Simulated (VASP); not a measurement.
# C: X-ray absorption by the Bethe-Salpeter equation

C, Fd-3m (no. 227), 2 atoms in the cell. PBE, X-ray absorption, Bethe-Salpeter equation; PAW potentials C_GW (PBE set).

Element with the hole: C; Shell: 1s.

## Input

INCAR.step1:
```
GGA = PE
PREC = Normal
ENCUT = 450
EDIFF = 1E-8
ISMEAR = 0
SIGMA = 0.01
LASPH = T
LCHARG = F
LWAVE = T
ALGO = Normal
```

INCAR.step2, as INCAR.step1 but for:
```
- ALGO = Normal
+ ALGO = Exact
+ NELM = 1
+ NBANDS = 104
+ LOPTICS = T
+ ISTART = 1
```

INCAR.step3:
```
GGA = PE
PREC = Normal
ENCUT = 450
EDIFF = 1E-8
ISMEAR = 0
SIGMA = 0.01
LASPH = T
LCHARG = F
LWAVE = T
ALGO = EVGW0
NELMGW = 1
NBANDS = 104
ENCUTGW = 200
NOMEGA = 96
OMEGAMAX = 30
PRECFOCK = Fast
ISTART = 1
NBANDSGW = 24
KPAR = 4
```

INCAR.step4:
```
GGA = PE
PREC = Normal
ENCUT = 450
EDIFF = 1E-8
ISMEAR = 0
SIGMA = 0.01
LASPH = T
LCHARG = F
LWAVE = F
ALGO = BSE
NBANDS = 104
ENCUTGW = 200
NBANDSO = 0
NBANDSV = 20
ICORELEVEL = 2
CLNT = 1
CLN = 1
CLL = 0
CH_AMPLIFICATION = 1000.0
PRECFOCK = Fast
ISTART = 1
ANTIRES = 0
CSHIFT = 0.3
IBSE = 2
```

KPOINTS:
```
Automatic mesh
0
Gamma
  8 8 8
  0 0 0
```

POSCAR:
```
C
1.0
    0.0000000000      1.7833700000      1.7833700000
    1.7833700000      0.0000000000      1.7833700000
    1.7833700000      1.7833700000      0.0000000000
C C
1 1
Direct
    0.7500000000      0.7500000000      0.7500000000
    0.5000000000      0.5000000000      0.5000000000
```

Commands (each step's output is kept before the next begins):
```
cat potpaw_PBE.64/C_GW/POTCAR potpaw_PBE.64/C_GW/POTCAR > POTCAR
cp INCAR.step1 INCAR
mpirun -np 4 vasp_std > vasp.out
cp INCAR.step2 INCAR
mpirun -np 4 vasp_std > vasp.out
cp INCAR.step3 INCAR
mpirun -np 4 vasp_std > vasp.out
cp INCAR.step4 INCAR
mpirun -np 4 vasp_std > vasp.out
```

## Result

- Onset on the program's own scale (eV): 287.2
- Main peak above the onset (eV): 1.7

Peaks of the broadened spectrum:

| Above the onset (eV) | Height relative to the largest peak |
|---|---|
| 1.7 | 1.00 |
| 5.6 | 0.53 |
| 8.4 | 0.54 |
| 11.0 | 0.31 |
| 15.9 | 0.43 |
| 17.5 | 0.35 |

Spectrum, largest value 1:

| Energy from the onset (eV) | Intensity |
|---|---|
| -3 | 0.02 |
| -2 | 0.04 |
| -1 | 0.12 |
| 0 | 0.48 |
| 1 | 0.91 |
| 2 | 0.99 |
| 3 | 0.82 |
| 4 | 0.67 |
| 5 | 0.52 |
| 6 | 0.51 |
| 7 | 0.44 |
| 8 | 0.52 |
| 9 | 0.49 |
| 10 | 0.31 |
| 11 | 0.31 |
| 12 | 0.22 |
| 13 | 0.15 |
| 14 | 0.22 |
| 15 | 0.33 |
| 16 | 0.43 |
| 17 | 0.35 |
| 18 | 0.34 |
| 19 | 0.25 |
| 20 | 0.18 |

The onset is where the spectrum, broadened by 0.6 eV, first reaches half the height of its first peak; its absolute energy rests on the level of a frozen core, so only differences between like runs count.

VASP 6.6.1 took 748 s on 4 cores (AMD EPYC 7R13 (Zen 3)), a shared host.
